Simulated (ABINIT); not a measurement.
**AlP: single point with PBE**

**Experimental background.**

A printed reference work, data compilation reports, for a bulk crystal of AlP at 4.2 K: band gap 2.505 eV (indirect).

The system is AlP.

```
P Al
1.0
     0.00000    2.72550    2.72550
     2.72550    0.00000    2.72550
     2.72550    2.72550    0.00000
P Al
1 1
Cartesian
  4.0882 4.0882 4.0882
  0.0000 0.0000 0.0000
```

| Item | Value |
| --- | --- |
| Program | ABINIT 10.8.3 (patched build) |
| Task | single point |
| Functional | PBE |
| Potentials or basis | PseudoDojo NC SR PBE v0.4.1 standard |
| Cutoff | 435 eV |
| k mesh | 6 × 6 × 6 |
| Occupations | fermi-dirac, width 0.05 eV |
| Spin | no spin polarisation |

```
Pressure                                              : 2.6 GPa
Band gap on the k mesh                                : 1.56 eV, indirect (least direct gap 3.32 eV)
Valence electrons inside the program's atomic spheres : P 2.85; Al 0.92
```

Levels at points of the mesh, in eV from the valence-band top:
| k point | band 1 | band 2 | band 3 | band 4 | band 5 | band 6 | band 7 | band 8 |
| --- | --- | --- | --- | --- | --- | --- | --- | --- |
| (0.00, 0.00, 0.00) | -11.54 | 0.00 | 0.00 | 0.00 | 3.32 | 4.57 | 4.57 | 4.57 |
| (0.50, 0.00, 0.00) | -9.85 | -5.55 | -0.77 | -0.77 | 2.83 | 4.82 | 4.82 | 8.28 |
| (0.50, 0.50, 0.00) | -9.18 | -5.33 | -2.12 | -2.12 | 1.56 | 2.47 | 11.10 | 11.10 |

It took 4.8 s on 1 thread of Arm Neoverse V1, with other jobs on the host, peak memory 0.08 GiB.

A measured gap of AlP is 2.505 eV (indirect; 4.2 K; a printed reference work, data compilation); the calculated 1.56 eV misses it by -0.94 eV. The value is that of PBE on a finite k mesh, which can miss the band edges, without temperature or zero-point motion. Semilocal functionals fall short of measured gaps as a rule.
